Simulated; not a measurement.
## Structures of SiO$_{2}$: which is lowest?

Plane-wave DFT with scalar-relativistic PAW potentials, cutoff 500 eV, Γ-centred meshes chosen by cell and gap, Gaussian smearing with energies taken to zero width. Every cell was relaxed (cell and atoms) in a run of its own, within the symmetry of its start. Functional: r2SCAN.

Relaxed structures (starts from databases or built by putting these elements on another compound's sites):
A. Ama2, 12 atoms in the computed cell, a = 8.291 Å, b = 8.793 Å, c = 4.977 Å; sites (symmetry × multiplicity) Si 1 × 8, O ..2 × 4 + 1 × 8 + m.. × 4; start: database
B. C222_1, 12 atoms in the computed cell, a = 4.928 Å, b = 8.817 Å, c = 8.202 Å; sites (symmetry × multiplicity) Si 1 × 8, O .2. × 4 + 1 × 8 + 2.. × 4; start: database
C. I-42d, 6 atoms in the computed cell, a = 4.949 Å, c = 7.318 Å; sites (symmetry × multiplicity) Si -4.. × 4, O .2. × 8; start: database
D. P6_422, 9 atoms in the computed cell, a = 5.060 Å, c = 5.541 Å; sites (symmetry × multiplicity) Si 222 × 3, O ..2 × 6; start: database
E. P2_13, 24 atoms in the computed cell, a = 7.098 Å; sites (symmetry × multiplicity) Si .3. × 4 + .3. × 4, O .3. × 4 + 1 × 12; start: database
F. P4_32_12, 12 atoms in the computed cell, a = 4.982 Å, c = 6.921 Å; sites (symmetry × multiplicity) Si ..2 × 4, O 1 × 8; start: database
G. P3_121, 9 atoms in the computed cell, a = 4.921 Å, c = 5.416 Å; sites (symmetry × multiplicity) Si .2. × 3, O 1 × 6; start: database

Problem. Rank them by energy. Could pressure change the order?

Solution.
| structure | group | E − E(lowest) (meV/atom) | V (Å³/atom) | gap on mesh (eV) |
| --- | --- | --- | --- | --- |
| G | P3_121 | 0.0 | 12.62 | 6.60 |
| C | I-42d | 5.8 | 14.93 | 6.55 |
| F | P4_32_12 | 6.8 | 14.31 | 6.35 |
| A | Ama2 | 7.4 | 15.12 | 6.41 |
| B | C222_1 | 8.6 | 14.85 | 6.34 |
| D | P6_422 | 10.3 | 13.65 | 6.30 |
| E | P2_13 | 11.2 | 14.90 | 6.41 |

G is lowest, 6 meV/atom under C. The lowest is also the densest of these, so pressure wouldn't bring one of the others in at first order. Other structures may lie lower than all of these, and vibrations aren't counted.

Time and hardware: 7 timed runs behind this (r2SCAN cell relaxation; inputs of 6 to 24 atoms) took 19 s to 2 min of wall time each (median 48 s), on 2 to 4 threads of various Arm Neoverse and Intel Xeon processors. Launch command of the longest: `dft run input.yaml --threads 2 --pin off --max-ram 5120MiB --backend cpu --events-out ev --progress --plain --runs-dir out`. The hosts were shared, so the times are rough. The program was a development build.
